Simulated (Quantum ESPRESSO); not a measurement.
A run of Quantum ESPRESSO 7.5 is set up as follows.

The input pw.in:

```
&CONTROL
  calculation = 'scf'
  prefix = 'pwscf'
  outdir = './tmp'
  pseudo_dir = './pseudo'
  tprnfor = .true.
  tstress = .true.
  disk_io = 'low'
/
&SYSTEM
  ibrav = 0
  celldm(1) = 8
  nat = 3
  ntyp = 2
  ecutwfc = 45
  ecutrho = 360
  nbnd = 30
  occupations = 'smearing'
  smearing = 'fd'
  degauss = 0.00367493
/
&ELECTRONS
  conv_thr = 6d-10
  electron_maxstep = 120
  mixing_beta = 0.5
/
ATOMIC_SPECIES
Mo    95.9500 mo_pbesol_v1.uspp.F.UPF
Ge    72.6300 ge_pbesol_v1.4.uspp.F.UPF
CELL_PARAMETERS alat
 -0.3921409572719   0.3921409572719   0.9668759301859
  0.3921409572719  -0.3921409572719   0.9668759301859
  0.3921409572719   0.3921409572719  -0.9668759301859
ATOMIC_POSITIONS crystal
Mo     0.0000000000    0.0000000000    0.0000000000
Ge     0.3383257100    0.3383257100    0.0000000000
Ge     0.6616742900    0.6616742900    0.0000000000
K_POINTS automatic
11 11 11 0 0 0
```

bands.in

```
&CONTROL
  calculation = 'bands'
  prefix = 'pwscf'
  outdir = './tmp'
  pseudo_dir = './pseudo'
  disk_io = 'low'
  verbosity = 'high'
/
&SYSTEM
  ibrav = 0
  celldm(1) = 8
  nat = 3
  ntyp = 2
  ecutwfc = 45
  ecutrho = 360
  nbnd = 30
  occupations = 'smearing'
  smearing = 'fd'
  degauss = 0.00367493
/
&ELECTRONS
  conv_thr = 1d-08
  electron_maxstep = 120
  mixing_beta = 0.5
  diago_full_acc = .true.
  startingwfc = 'random'
/
ATOMIC_SPECIES
Mo    95.9500 mo_pbesol_v1.uspp.F.UPF
Ge    72.6300 ge_pbesol_v1.4.uspp.F.UPF
CELL_PARAMETERS alat
 -0.3921409572719   0.3921409572719   0.9668759301859
  0.3921409572719  -0.3921409572719   0.9668759301859
  0.3921409572719   0.3921409572719  -0.9668759301859
ATOMIC_POSITIONS crystal
Mo     0.0000000000    0.0000000000    0.0000000000
Ge     0.3383257100    0.3383257100    0.0000000000
Ge     0.6616742900    0.6616742900    0.0000000000
K_POINTS crystal
60
 0.0000000000  0.0000000000  0.0000000000 1
-0.0555555556  0.0555555556  0.0000000000 1
-0.1111111111  0.1111111111  0.0000000000 1
-0.1666666667  0.1666666667  0.0000000000 1
-0.2222222222  0.2222222222  0.0000000000 1
-0.2777777778  0.2777777778  0.0000000000 1
-0.3333333333  0.3333333333  0.0000000000 1
-0.3888888889  0.3888888889  0.0000000000 1
-0.4444444444  0.4444444444  0.0000000000 1
-0.5000000000  0.5000000000  0.0000000000 1
-0.5000000000  0.5000000000 -0.0822456460 1
-0.4582245646  0.4582245646 -0.1240210814 1
-0.4164491292  0.4164491292 -0.1657965168 1
-0.3746736938  0.3746736938 -0.2075719522 1
-0.3328982584  0.3328982584 -0.2493473876 1
-0.2911228230  0.2911228230 -0.2911228230 1
-0.2495338483  0.2495338483 -0.2495338483 1
-0.2079448736  0.2079448736 -0.2079448736 1
-0.1663558988  0.1663558988 -0.1663558988 1
-0.1247669241  0.1247669241 -0.1247669241 1
-0.0831779494  0.0831779494 -0.0831779494 1
-0.0415889747  0.0415889747 -0.0415889747 1
 0.0000000000  0.0000000000  0.0000000000 1
 0.1000000000  0.1000000000 -0.1000000000 1
 0.2000000000  0.2000000000 -0.2000000000 1
 0.3000000000  0.3000000000 -0.3000000000 1
 0.4000000000  0.4000000000 -0.4000000000 1
 0.5000000000  0.5000000000 -0.5000000000 1
 0.4582245646  0.5417754354 -0.5417754354 1
 0.4164491292  0.5835508708 -0.5835508708 1
 0.3746736938  0.6253263062 -0.6253263062 1
 0.3328982584  0.6671017416 -0.6671017416 1
 0.2911228230  0.7088771770 -0.7088771770 1
 0.1940818820  0.6392514513 -0.6392514513 1
 0.0970409410  0.5696257257 -0.5696257257 1
 0.0000000000  0.5000000000 -0.5000000000 1
-0.0357142857  0.5357142857 -0.4642857143 1
-0.0714285714  0.5714285714 -0.4285714286 1
-0.1071428571  0.6071428571 -0.3928571429 1
-0.1428571429  0.6428571429 -0.3571428571 1
-0.1785714286  0.6785714286 -0.3214285714 1
-0.2142857143  0.7142857143 -0.2857142857 1
-0.2500000000  0.7500000000 -0.2500000000 1
-0.1392514513  0.8059181180 -0.3333333333 1
-0.0285029027  0.8618362360 -0.4166666667 1
 0.0822456460  0.9177543540 -0.5000000000 1
 0.1240210814  0.8759789186 -0.5000000000 1
 0.1657965168  0.8342034832 -0.5000000000 1
 0.2075719522  0.7924280478 -0.5000000000 1
 0.2493473876  0.7506526124 -0.5000000000 1
 0.2911228230  0.7088771770 -0.5000000000 1
 0.3328982584  0.6671017416 -0.5000000000 1
 0.3746736938  0.6253263062 -0.5000000000 1
 0.4164491292  0.5835508708 -0.5000000000 1
 0.4582245646  0.5417754354 -0.5000000000 1
 0.5000000000  0.5000000000 -0.5000000000 1
-0.5000000000  0.5000000000  0.0000000000 1
-0.4166666667  0.5833333333 -0.0833333333 1
-0.3333333333  0.6666666667 -0.1666666667 1
-0.2500000000  0.7500000000 -0.2500000000 1
```

Potentials or basis: GBRV 1.5 PBEsol.

Run with:

```console
$ OMP_NUM_THREADS=1 mpirun -n 2 pw.x -nk 2 -in pw.in > pw.out
$ OMP_NUM_THREADS=1 mpirun -n 2 pw.x -nk 2 -in bands.in > bands.out
```

(1) Predict the largest force.

(2) What does it give for the band gap on the k mesh?

(3) What does it give for the pressure?

Answers

(1) 0.060 eV/Å.

(2) none (metal or under the smearing width).

(3) -2.7 GPa.

Time and hardware: the PBEsol band structure behind this (3 atoms in its input) took 1.7 min on 2 MPI ranks of Arm Neoverse V2. The host was shared, so the time is rough.
